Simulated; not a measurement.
The following input was run with an electronic-structure code.

```yaml
crystal:
  lattice:
    - [2.2351, -2.7296, 0.0]
    - [2.2351, 2.7296, 0.0]
    - [-1.11375, 0.0, 3.33831]
  atoms:
    - { symbol: Hg, position: [0.0, 0.0, 0.0] }
    - { symbol: O, position: [0.4718776753, 0.3847660106, 0.3199004287] }
    - { symbol: O, position: [0.524, 0.524, 0.72] }
basis:
  ecutwfc: 420
kpoints:
  mp_grid: { grid: [10, 10, 10] }
hamiltonian:
  xc: pbesol
scf:
  occupations: { method: gaussian, width: 0.05 }
output:
  forces: true
  stress: true
  eigenvalues: true
  populations: true
```

Run as
```bash
dft run input.yaml --threads 1 --pin off --max-ram 1331MiB --backend cpu --events-out ev --progress --plain --runs-dir out
```

Level of theory: DFT PBEsol, scalar-relativistic, plane waves, PAW.

From the run's log, abridged:

```
Pseudopotentials: kind: paw
Pseudopotential: Hg, paw, valence charge 20, recommended cutoff 420 eV (normal)
Pseudopotential: O, paw, valence charge 6, recommended cutoff 420 eV (normal)
Functional definition: PBEsol
Crystal: 3 atoms, lattice volume = 40.734 Å³
Basis set: ecut = 420 eV, 785 PW (Γ), exchange–correlation on 48×48×48 points (8 copies of the dense FFT grid, shifted against one another)
Bands: 20, of which v1, the nominal top of the filled ones, is band 16 counted from 1 (15 counted from 0)
Symmetry: 1 space group operations
Space group: P1 (ITA 1), of the structure as read, at distance tolerance 3.4e-5 Å
k-points: 504 of 1000 (time reversal used)
Initial density: superposition of atomic densities (neutral atoms: chi_scale 0, normalization atom), corrected by the library's trained network
Initial wavefunctions: pseudopotential atomic-orbital guess
Functional: x = pbesol(κ = 0.804, μ = 0.12345679), c = pbesol(β = 0.046)
SCF iter   1: F=—  HF=-14783.860039 eV  |F-HF|=—  |Δ(HF+E_count)|=         —  Δρ=1.50e-2  dr2=6.46e-2  ethr=1.77e-3  ⟨swp⟩=6.2  Hψ=47116  notcnv=0
SCF iter   2: F=—  HF=-14783.850577 eV  |F-HF|=—  |Δ(HF+E_count)|=   9.46e-3  Δρ=7.76e-3  dr2=2.49e-2  ethr=2.02e-4  ⟨swp⟩=2.2  Hψ=22163  notcnv=0
SCF iter   3: F=—  HF=-14783.844166 eV  |F-HF|=—  |Δ(HF+E_count)|=   6.41e-3  Δρ=2.34e-3  dr2=8.23e-4  ethr=7.78e-5  ⟨swp⟩=2.2  Hψ=16432  notcnv=0
SCF iter   4: F=—  HF=-14783.844140 eV  |F-HF|=—  |Δ(HF+E_count)|=   2.54e-5  Δρ=1.17e-3  dr2=2.77e-4  ethr=2.57e-6  ⟨swp⟩=2.2  Hψ=14925  notcnv=0
SCF iter   5: F=—  HF=-14783.844122 eV  |F-HF|=—  |Δ(HF+E_count)|=   1.78e-5  Δρ=4.36e-4  dr2=4.33e-5  ethr=8.64e-7  ⟨swp⟩=2.0  Hψ=15144  notcnv=0
SCF iter   6: F=—  HF=-14783.844143 eV  |F-HF|=—  |Δ(HF+E_count)|=   2.00e-5  Δρ=1.16e-4  dr2=1.56e-6  ethr=1.35e-7  ⟨swp⟩=2.4  Hψ=13035  notcnv=0
SCF iter   7: F=-14783.844144 eV  HF=-14783.844144 eV  |F-HF|=3.38e-8  |Δ(HF+E_count)|=   1.29e-6  Δρ=1.64e-5  dr2=3.25e-8  ethr=3.13e-10  ⟨swp⟩=3.1  Hψ=43069  notcnv=0
SCF 1 converged in 7 iterations: F = -14783.844144 eV  dr2 = 3.25e-8
SCF converged after 7 iterations
Free energy (F): -14783.844144 eV
Harris-Foulkes:  -14783.844144 eV  (|F-HF|=3.38e-8)
Internal energy: -14783.844140 eV  (E = F + TS)
E sigma→0 (E₀):  -14783.844142 eV
Entropy (-TS):   -0.000003 eV (-0.001 meV/atom)
Fermi energy:    11.051100 eV
--- Per-component energies (eV) ---
  E_band       = -458.906603
  E_kinetic    = 953.731079
  E_local      = -3426.443656  (includes V_loc(G=0)·N_el)
  E_nonlocal   = 174.928653
  E_hartree    = 1399.689248
  E_xc         = -363.239336
  E_vxc        = -446.763699  (∫ρ·V_xc dr)
  E_paw        = -10104.456954  (= ΣΔE_a)
  E_vpaw       = -513.743399  (= ΣTr[D̂ρ^β])
  E_aug_tail   = 0.005562  (compensation charges beyond the density's cutoff)
  E_ewald      = -3418.457963
  E_core_change = 0.399227  (= ΣΔE_core)
  E_smearing   = -0.000003  (= −TS)
--- Forces (eV/Å), atoms counted from 1 ---
  atom   1  Hg    -2.39238077     0.35689453    -0.95013913
  atom   2  O      3.09193749    -1.03033906    -1.14573996
  atom   3  O     -0.69969556     0.67332556     2.09590846
--- Stress (GPa, compression-positive) ---
       16.137093      -2.891371       2.987635
       -2.891362       1.091837       1.531576
        2.987653       1.531603      29.818163
  P = ⅓ Tr σ = 15.6824 GPa (156.824 kbar)
--- Band table (eV; the first three rows and the last of 504) ---
  k-point 0: bands = ["-104.2176", "-52.8488", "-52.6023", "-52.4497", "-13.2716", "-4.1460", "0.2299", "3.0388", "3.2388", "3.8327", "4.2725", "4.4496", "4.7498", "5.6294", "8.4696", "10.9086", "12.8108", "16.7488", "20.0819", "20.7760"]
  k-point 1: bands = ["-104.2176", "-52.8488", "-52.6028", "-52.4497", "-13.2323", "-4.4290", "0.5765", "2.7956", "3.2467", "3.9225", "4.2730", "4.4596", "4.9441", "5.7469", "8.5820", "10.8124", "12.5240", "16.8945", "19.5280", "19.9822"]
  k-point 2: bands = ["-104.2176", "-52.8489", "-52.6039", "-52.4497", "-13.1254", "-5.0490", "1.3593", "2.4167", "3.1648", "4.1119", "4.2696", "4.5590", "5.3195", "6.0392", "8.9115", "10.5591", "11.8786", "17.0105", "17.5816", "19.7184"]
  k-point 503: bands = ["-104.2174", "-52.8511", "-52.6076", "-52.4550", "-12.7334", "-6.0762", "1.4504", "2.6155", "3.6755", "4.4283", "4.4919", "4.6153", "6.5547", "6.9071", "8.0730", "9.8202", "13.2781", "14.0906", "17.1369", "17.7216"]
--- Löwdin populations: 3 sites ---
  site symbol q [e]
     0     Hg     18.8270
     1      O      6.4887
     2      O      6.4817
  spilling = 0.006330 (of n_electrons = 32.000000)
```

The calculation finished and met its thresholds.

Spin–orbit coupling is left out, which can shift energies with elements as heavy as these.

Cost: the PBEsol single point behind this (3 atoms in its input) needed 75 s of wall time on one thread (processor not recorded). The program was a development build.
